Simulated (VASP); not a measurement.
Here is a VASP 6.6.1 calculation.

The input INCAR:

```
SYSTEM = TaAgO3
PREC = Accurate
ENCUT = 520
EDIFF = 1E-6
ISMEAR = -1
SIGMA = 0.1
LREAL = .FALSE.
LASPH = .TRUE.
NELM = 100
ALGO = Fast
ISIF = 2
LWAVE = .FALSE.
LCHARG = .FALSE.
GGA = PE
NBANDS = 51
```

Contents of KPOINTS:

```
Automatic mesh
0
G
  7 7 7
  0 0 0
```

File POSCAR:

```
TaAgO3
1.0
    5.5841030000      0.0000000000      0.0000000000
   -2.7920520000      4.8359800000      0.0000000000
    0.0000000000     -3.2239840000      4.6182870000
Ta O Ag
2 6 2
Direct
    0.0000000000      0.0000000000      0.0000000000
    0.5000000000      1.0000000000      0.5000000000
    0.8108000000      0.5117000000      0.7530000000
    0.2413000000      0.0521000000      0.7530000000
    0.7009000000      0.9422000000      0.7530000000
    0.7413000000      0.9422000000      0.2530000000
    0.2009000000      0.5117000000      0.2530000000
    0.3108000000      0.0521000000      0.2530000000
    0.2492000000      0.4984000000      0.7476000000
    0.7492000000      0.4984000000      0.2476000000
```

Potentials or basis: VASP PAW PBE potentials, release 64 (Ta_pv, O, Ag).

The run is started by

```sh
$ cat potpaw_PBE.64/Ta_pv/POTCAR potpaw_PBE.64/O/POTCAR potpaw_PBE.64/Ag/POTCAR > POTCAR
$ mpirun -np 1 vasp_std > vasp.out
```

Predict the pressure.

1.0 GPa.

What does it give for the largest force?

0.678 eV/Å.

What does it give for the band gap on the k mesh?

2.03 eV, indirect (least direct gap 2.14 eV).

Stress tensor (GPa, compression positive):
```
0.84 0.00 0.00
0.00 0.84 0.00
0.00 0.00 1.32
```

Caveat: spin-orbit coupling is left out, which moves the levels of the heavy elements; an odd mesh through Γ misses points on the zone boundary, where band edges often lie.

The PBE single point behind this (10 atoms in its input) took 8.1 min of wall time on one MPI rank of Intel Xeon Platinum 8259CL (Skylake/Cascade Lake). The host was shared, so the time is rough.
